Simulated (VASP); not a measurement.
## BAs: optical spectrum with LDA

BAs:

```
CELL_PARAMETERS angstrom
0.11011 2.41642 2.51497
2.28637 0.09134 2.53374
2.26758 2.41640 0.11014
ATOMIC_POSITIONS crystal
B 0.01601 0.98428 0.98121
As 0.73399 0.76572 0.76879
```

The cell isn't the ideal one: all atoms moved at random, sigma 0.1 Å a component, cell strained at random, sigma 0.06.

```
Program                : VASP 6.6.1
Task                   : optical spectrum
Functional             : LDA
Potentials or basis    : VASP PAW LDA potentials, release 64 (B, As)
Cutoff                 : 520 eV
k mesh                 : 10 × 10 × 10
Occupations            : gaussian, width 0.02 eV
Spin                   : no spin polarisation
Further INCAR settings : ALGO = Normal; EDIFF = 1e-07; NBANDS = 28
```

The pressure is 4.5 GPa. The largest force is 2.269 eV/Å and the band gap on the k mesh is none (metal or under the smearing width).

Forces on the atoms (eV/Å):
```
B    2.202 -0.324 -0.437
As  -2.202  0.324  0.437
```

Stress tensor (GPa, compression positive):
```
 12.39  -9.02 -10.37
 -9.02   5.85   3.53
-10.37   3.53  -4.62
```

Levels at points of the mesh, in eV from the Fermi level:
```tsv
k point	band 2	band 3	band 4	band 5	band 6	band 7
(0.00, 0.00, 0.00)	-1.71	0.32	0.54	2.20	2.80	3.76
(0.50, 0.00, 0.00)	-9.65	-2.52	-2.02	2.09	3.81	5.49
(0.00, 0.50, 0.00)	-9.13	-3.35	-1.27	1.94	4.35	4.68
(0.50, 0.50, 0.00)	-9.40	-4.32	-3.64	1.16	2.02	10.20
(0.00, 0.00, 0.50)	-9.10	-3.54	-1.30	1.44	4.32	4.84
(0.50, 0.00, 0.50)	-9.07	-4.83	-3.91	0.51	1.68	9.87
(0.00, 0.50, 0.50)	-8.45	-5.63	-4.56	-0.46	1.15	10.45
(0.50, 0.50, 0.50)	-9.70	-1.81	-1.40	2.96	3.98	6.85
```

Dielectric function (mean over the directions given):
```csv
energy (eV),real part,imaginary part
0.31,13.47,4.28
0.77,10.07,0.41
1.31,11.08,0.29
1.77,12.02,0.32
2.31,13.71,0.71
2.77,14.92,3.19
3.31,15.76,5.74
3.77,15.67,6.37
4.31,16.04,11.52
4.77,17.03,13.99
5.31,16.11,26.37
5.77,-10.01,23.47
6.31,-3.87,14.02
6.85,-4.65,13.14
7.31,-7.53,12.29
7.85,-7.60,6.91
8.31,-5.61,4.56
8.85,-4.39,3.74
9.31,-3.80,3.38
9.85,-3.57,2.69
10.31,-3.20,2.58
10.85,-2.59,2.11
11.31,-2.56,2.00
11.85,-2.14,1.57
12.31,-1.86,1.39
12.85,-1.71,1.33
13.39,-1.49,1.02
13.85,-1.38,1.06
14.39,-1.19,0.88
14.85,-1.05,0.77
15.39,-0.99,0.71
15.85,-0.83,0.60
16.39,-0.67,0.57
16.85,-0.59,0.55
17.39,-0.56,0.50
17.86,-0.45,0.42
18.39,-0.36,0.39
18.86,-0.31,0.41
19.39,-0.27,0.34
19.93,-0.21,0.29
```

Wall time 4.1 min on 1 thread of Intel(R) Xeon(R) Platinum 8375C CPU @ 2.90GHz (Ice Lake) (shared host), peak memory 0.54 GiB.

Caveat: spectra need much finer meshes, so this one isn't converged; independent-particle spectra lack excitons; the intraband (Drude) part of a metal's response may be missing; forces of over 1 eV/Å show positions far from the minimum, so gaps and moduli don't describe the material at rest.
